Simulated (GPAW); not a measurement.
NbB2:

```
CELL_PARAMETERS angstrom
3.08600 0.00000 0.00000
-1.54300 2.67255 0.00000
0.00000 0.00000 3.30600
ATOMIC_POSITIONS crystal
Nb 0.00000 0.00000 0.00000
B 0.66667 0.33333 0.50000
B 0.33333 0.66667 0.50000
```

* Program: GPAW 26.7.0
* Task: relaxation of cell and atoms
* Functional: PBEsol
* Dispersion: D4
* Potentials or basis: PAW data sets generated in the run's folder for this functional
* Cutoff: 800 eV
* Basis: pw
* k mesh: 10 × 10 × 8
* Occupations: fermi-dirac, width 0.05 eV
* Spin: no spin polarisation

At the start: pressure -4.9 GPa; volume 9.09 Å³/atom.

**Question.** Where does the relaxation end?

**Answer.** Over 5 steps the energy falls by 3.1 meV/atom and the volume is 8.93 Å³/atom (-1.7 %); space group P6/mmm (No. 191, to 0.05 Å).

Step by step:
```tsv
step	energy change (eV)	largest force (eV/Å)	pressure (GPa)	volume (Å³)
1	0.0000	0.0000	-4.95	27.27
2	-0.0032	0.0000	-3.79	27.16
3	-0.0082	0.0000	0.50	26.77
4	-0.0084	0.0000	0.45	26.77
5	-0.0094	0.0000	0.01	26.80
```

Final structure:
```xyz
3
Lattice="3.0815 0.0000 0.0000 -1.5408 2.6687 0.0000 0.0000 0.0000 3.2589" Properties=species:S:1:pos:R:3 pbc="T T T"
Nb    0.0000    0.0000    0.0000
B     1.5408    0.8896    1.6294
B     0.0000    1.7791    1.6294
```

Caveat: the real-space grid changes only in steps as the cell moves; pairwise dispersion overbinds metals, which lowers pressure and volume.

Time and hardware: the PBEsol+D4 cell relaxation behind this (3 atoms in its input) took 6.1 min (wall time) on one thread of Arm Neoverse V1. The host was shared, so the time is rough.
